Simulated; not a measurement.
Input and command of a plane-wave DFT calculation:

```yaml
crystal:
  lattice:
    - [0.0, 3.4477326257, 3.4477326257]
    - [3.4477326257, 0.0, 3.4477326257]
    - [3.4477326257, 3.4477326257, 0.0]
  atoms:
    - { symbol: Li, position: [0.0, 0.0, 0.0] }
    - { symbol: Li, position: [0.25, 0.25, 0.25] }
    - { symbol: In, position: [0.5, 0.5, 0.5] }
    - { symbol: In, position: [0.75, 0.75, 0.75] }
basis:
  ecutwfc: 500
kpoints:
  mp_grid: { grid: [12, 12, 12] }
hamiltonian:
  xc: r2scan
scf:
  occupations: { method: gaussian, width: 0.1 }
output:
  forces: true
  stress: true
  eigenvalues: true
```

```bash
dft run input.yaml --threads 1 --pin off --max-ram 2560MiB --backend cpu --events-out ev --progress --plain --runs-dir out
```

Processor: Arm Neoverse V1, 1 thread, on a host shared with other jobs.

Q: Estimate time, memory and problem size.

A: About 17 s on 1 thread of Arm Neoverse V1, with other jobs on the host, peak memory 0.61 GiB. It solves 20 bands at 72 k points (the mesh reduced by the symmetry that the task leaves, which can be less than the crystal's) with about 2085 plane waves, in 7 SCF iterations.
